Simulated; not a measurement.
# LaFeSi (P4/nmm): equation of state

An exercise on one series of results from a longer session: the logs are not shown, and one member is left open.

Program: an electronic-structure code. Level of theory: DFT PBE, scalar-relativistic, plane waves, PAW. These are calculated values, not measurements.

## The structure to begin with

The structure is tetragonal, space group P4/nmm (No. 129). The conventional cell has a = 4.092 Å, b = 4.092 Å, c = 7.210 Å, α = 90.00°, β = 90.00°, γ = 90.00°. La (site symmetry 4mm) is surrounded by 4 Fe at 3.02 Å and 5 Si at 3.10 to 3.33 Å. Around Fe (site symmetry -4m2) lie 4 Si at 2.33 Å. Around Si (site symmetry 4mm) lie 4 Fe at 2.33 Å and 5 La at 3.10 to 3.33 Å.

Structure file:

```xyz
6
Lattice="4.0919 0.0000 0.0000 0.0000 4.0919 0.0000 0.0000 0.0000 7.2097" Properties=species:S:1:pos:R:3 pbc="T T T"
La    2.0460    0.0000    4.9879
La    0.0000    2.0460    2.2218
Fe    0.0000    0.0000    0.0000
Fe    2.0460    2.0460    0.0000
Si    2.0460    0.0000    1.1110
Si    0.0000    2.0460    6.0987
```

An earlier run at PBE left this cell at 20.120 Å³/atom and -0.01 GPa (10×10×6 mesh).

Volume factors to run: 0.980, 1.020, 0.960, 1.040.

Set-up of the first run:

Input file input.yaml:

```yaml
crystal:
  lattice:
    - [4.0644524551, 0.0, 0.0]
    - [0.0, 4.0644524551, 0.0]
    - [0.0, 0.0, 7.1613234108]
  atoms:
    - { symbol: La, position: [0.5, 0.0, 0.691833665] }
    - { symbol: La, position: [0.0, 0.5, 0.308166335] }
    - { symbol: Fe, position: [0.0, 0.0, 0.0] }
    - { symbol: Fe, position: [0.5, 0.5, 0.0] }
    - { symbol: Si, position: [0.5, 0.0, 0.1540939737] }
    - { symbol: Si, position: [0.0, 0.5, 0.8459060263] }
basis:
  ecutwfc: 420
  ecutrho_ratio: 4
kpoints:
  mp_grid: { grid: [10, 10, 6] }
hamiltonian:
  xc: pbe
scf:
  occupations: { method: gaussian, width: 0.05 }
output:
  forces: true
  stress: true
  eigenvalues: true
relax:
  f_tol: 0.01
  max_steps: 40
  cell: { stress_tol: 0.1, fix: [volume] }
```

Command:

```sh
> dft run input.yaml --threads 4 --pin off --max-ram 10240MiB --backend cpu --events-out ev --progress --plain --runs-dir out
```

Among the steps run: Scaling the volume by 0.980; Scaling the volume by 1.020; Volume × 0.960; Scaling the volume by 1.040.

One of the session's tables, all rows but one given; the rest of the session is left out.

It belongs to the step «Energy and pressure against volume». 

```
volume (Å³/atom)  energy (meV/atom)  pressure (GPa)
          19.315               5.55            2.34
          19.717               1.32            1.07
          20.120               0.00           -0.01
          20.522                  ?               ?
          20.924               3.96           -1.48
```

**Question.** Estimate the row for volume (Å³/atom) = 20.522.

Worked estimate for «energy (meV/atom)». A straight line through the neighbours (20.120, 0.00) and (20.924, 3.96) gives 0.00 + (3.96 − 0.00) × (20.522 − 20.120) / (20.924 − 20.120) = 1.98; a parabola fitted to 3 rows on both sides gives 0.88.

The run gave: energy (meV/atom): 1.06; pressure (GPa): -0.85. In «energy (meV/atom)» the line misses by +0.92 and the parabola by -0.18.

Wall times with 6 atoms in the input, where recorded: PBE single point, 42 s; PBE fixed-volume relaxation (4 runs), 48 to 49 s each. They ran on 4 threads of Arm Neoverse V1. The times give a sense of scale, and aren't a controlled comparison. The hosts were shared with other jobs. The program was a development build.
